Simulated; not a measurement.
Crystal: TlBi2.

```
Bi Tl
1.0
     5.70866    0.00000    0.00000
    -2.85433    4.94385    0.00000
     0.00000    0.00000    3.39376
Bi Tl
2 1
Direct
  0.33333 0.66667 0.50000
  0.66667 0.33333 0.50000
  0.00000 0.00000 0.00000
```

The cell is a database's computed one.

```yaml
Program: an electronic-structure code
Task: relaxation of cell and atoms
Functional: RPBE
Potentials_or_basis: built-in PAW
Cutoff: "420 eV (not typed: the program's choice for these potentials)"
k_mesh: 6 × 6 × 8
Occupations: fermi-dirac, width 0.05 eV
Spin: no spin polarisation
```

At the start: volume 31.93 Å³/atom.

Where does the relaxation end?

It ends after 5 steps and the volume is 33.86 Å³/atom (+6.0 %); space group P6/mmm (No. 191, to 0.05 Å).

The path:
```
step  energy change (eV)  largest force (eV/Å)  volume (Å³)
   1              0.0000                0.0000        95.78
   2             -0.0384                0.0000       101.81
   3             -0.0388                0.0000       101.60
   4             -0.0389                0.0000       101.57
   5             -0.0401                0.0000       101.57
```

Final structure:
```
Bi Tl
1.0
     5.83424    0.00000    0.00000
    -2.91712    5.05260    0.00000
     0.00000    0.00000    3.44564
Bi Tl
2 1
Cartesian
  0.0000 3.3684 1.7228
  2.9171 1.6842 1.7228
  0.0000 0.0000 0.0000
```

Caveat: the plane-wave basis is chosen anew once the cell has moved, so the energies of steps on either side of that aren't comparable; the PAW data sets come from PBE, with cores solved anew for the run's functional, which leaves a small shift of forces and pressure.

Cost: the RPBE cell relaxation behind this (3 atoms in its input) took 9.8 s of wall time on 2 threads of Intel Xeon Platinum 8175M (Skylake/Cascade Lake), with a peak memory of 0.46 GiB. The command was `dft run input.yaml --threads 2 --pin off --max-ram 5632MiB --backend cpu --events-out ev --progress --plain --runs-dir out`. The host was shared with other jobs. The program was a development build.
